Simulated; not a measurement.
V2O5: field gradients at two levels of theory

Cell: a Materials Project structure (computed, not necessarily an observed phase), atoms as given.

Space group Pmmn:1 (No. 59); a = 3.5517, b = 11.6044, c = 4.2634 Å.

```csv
site,Wyckoff,site symmetry,x,y,z
V,4e,m..,0.0000,0.1483,0.8886
O5,2a,mm2,0.0000,0.0000,0.9936
O6,4e,m..,0.0000,0.1467,0.5140
O7,4e,m..,0.5000,0.1819,0.9942
```

One atom of each set is listed.

First run. Computed with an electronic-structure code: DFT, PBE, plane waves and PAW, scalar-relativistic, 420 eV cutoff, Γ-centred 6×2×5 k-points, Fermi–Dirac smearing 0.02 eV.

```csv
site,V_zz (10²¹ V/m²),η
V,0.76,0.68
O5,-6.07,0.01
O6,-1.00,0.70
O7,-5.20,0.71
```

Second run. The same atoms and settings, except that the functional is r2SCAN and the cutoff is 500 eV.

(1) What does the second run give?

Results:

(1) 

```csv
site,V_zz,η,change of V_zz
V,0.77,0.09,+0.01
O5,-6.29,0.10,-0.22
O6,-0.67,0.93,+0.33
O7,-5.40,0.74,-0.20
```

The largest change of V_zz is on O6, from -1.00 to -0.67. In per cent, |V_zz| changes by +2 on V, -33 to +4 on O (all sites that start above 0.5). Where |V_zz| stays above 0.1, η moves most on V, from 0.68 to 0.09.

For the first run: The largest force is 0.5 eV/Å, so the atoms aren't at the calculated equilibrium and relaxing them would move these values.
For the second run: At this cell the principal stresses reach 6 GPa in size with r2SCAN, which can matter for small gradients. The largest force is 1.1 eV/Å, so the atoms aren't at the calculated equilibrium and relaxing them would move these values.

Time and hardware: of two timed runs behind this (inputs of 14 atoms), the shorter took 17 s of wall time and the longer 35 s, on one thread of Intel Xeon Platinum 8488C (Sapphire Rapids). Launch command: `dft run input.yaml --threads 1 --pin off --max-ram 2560MiB --backend cpu --events-out ev --progress --plain --runs-dir out`. The hosts were shared, so the times are rough. The program was a development build.
